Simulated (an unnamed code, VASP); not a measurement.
This is a calculation of TiSe2 for the unnamed code.

File input.yaml:

```yaml
crystal:
  lattice:
    - [3.536, 0.0, 0.0]
    - [-1.768, 3.0622658278, 0.0]
    - [0.0, 0.0, 6.004]
  atoms:
    - { symbol: Se, position: [0.6666666667, 0.3333333333, 0.7448] }
    - { symbol: Se, position: [0.3333333333, 0.6666666667, 0.2552] }
    - { symbol: Ti, position: [0.0, 0.0, 0.0] }
hamiltonian:
  xc: pbesol
  pseudopotentials: { kind: paw }
kpoints:
  mp_grid: { grid: [9, 9, 5] }
scf:
  occupations: { method: gaussian, width: 0.02 }
output:
  forces: true
  stress: true
  eigenvalues: true
```

Potentials or basis: unnamed-code PAW.

Run with:

```sh
$ dft run input.yaml --threads 2 --pin off --max-ram 5632MiB --backend cpu --events-out ev --progress --plain --runs-dir out
```

Problem. Set up the same calculation for VASP 6.6.1. Potentials there: VASP PAW PBE potentials, release 64 (Se_GW, Ti_sv_GW).

Solution. As run (the cutoff follows the program's own potentials):

Contents of run.py:

```python
from ase.calculators.vasp import Vasp
from ase.dft.bandgap import bandgap
from ase.io import read

atoms = read('TiSe2.xyz')
calc = Vasp(
    directory='calc',
    xc='pbesol',
    pp='PBE',
    setups='gw',
    prec='Accurate',
    encut=550,
    ediff=1e-06,
    ismear=0,
    sigma=0.02,
    lreal=False,
    lasph=True,
    nelm=60,
    algo='Normal',
    isif=2,
    lwave=False,
    lcharg=False,
    kpts=[9, 9, 5],
    gamma=True,
)
atoms.calc = calc

print('energy (eV):', atoms.get_potential_energy())
print('free energy (eV):', atoms.get_potential_energy(force_consistent=True))
print('forces (eV/A):')
print(atoms.get_forces())
print('stress (eV/A^3, Voigt):', atoms.get_stress())
print('Fermi level (eV):', calc.get_fermi_level())
gap, top, bottom = bandgap(calc)
print('band gap (eV):', gap, 'from (spin, k, band)', top, 'to', bottom)
```

File TiSe2.xyz:

```xyz
3
Lattice="3.5360000000 0.0000000000 0.0000000000 -1.7680000000 3.0622658278 0.0000000000 0.0000000000 0.0000000000 6.0040000000" Properties=species:S:1:pos:R:3 pbc="T T T"
Se     1.7680000002      1.0207552758      4.4717792000
Se    -0.0000000002      2.0415105520      1.5322208000
Ti     0.0000000000      0.0000000000      0.0000000000
```

Potentials or basis: VASP PAW PBE potentials, release 64 (Se_GW, Ti_sv_GW).

Command:

```console
$ python run.py
```

Both were run:

|  | VASP | unnamed code | unnamed code less VASP |
| --- | --- | --- | --- |
| gap on the k mesh at the Fermi level (eV) | none | none | - |
| pressure (GPa) | -2.6 | -2.3 | +0.23 |
| largest component of the traceless stress (GPa) | 0.94 | 0.92 | -0.018 |
| rms of the force components (eV/Å) | 0.039 | 0.045 | +0.0060 |

Atom by atom the forces differ by 0.006 eV/Å (rms over components). A gap of «none» marks a metal or a gap that the smearing closes. With one functional, cell and mesh, what is left measures potentials, basis and numerics. The two sets of potentials don't hold the same shells in valence.

Caveats: this functional lacks dispersion, which binds the layers, so the pressure and a relaxed spacing across them are unreliable; the PAW data sets were made with another functional, which shifts forces and pressure a little (VASP); the PAW data sets come from PBE, with cores solved anew for the run's functional, which leaves a small shift of forces and pressure (unnamed code).

How long it took:

- unnamed code: 2.5 s of wall time on 2 threads of an Arm Neoverse V1, started by `dft run input.yaml --threads 2 --pin off --max-ram 5632MiB --backend cpu --events-out ev --progress --plain --runs-dir out`.

Each run was timed once on a host shared with other jobs, which can slow it. A run may also have computed things that aren't shown. The unnamed code was a development build. These times show the scale of the cost.
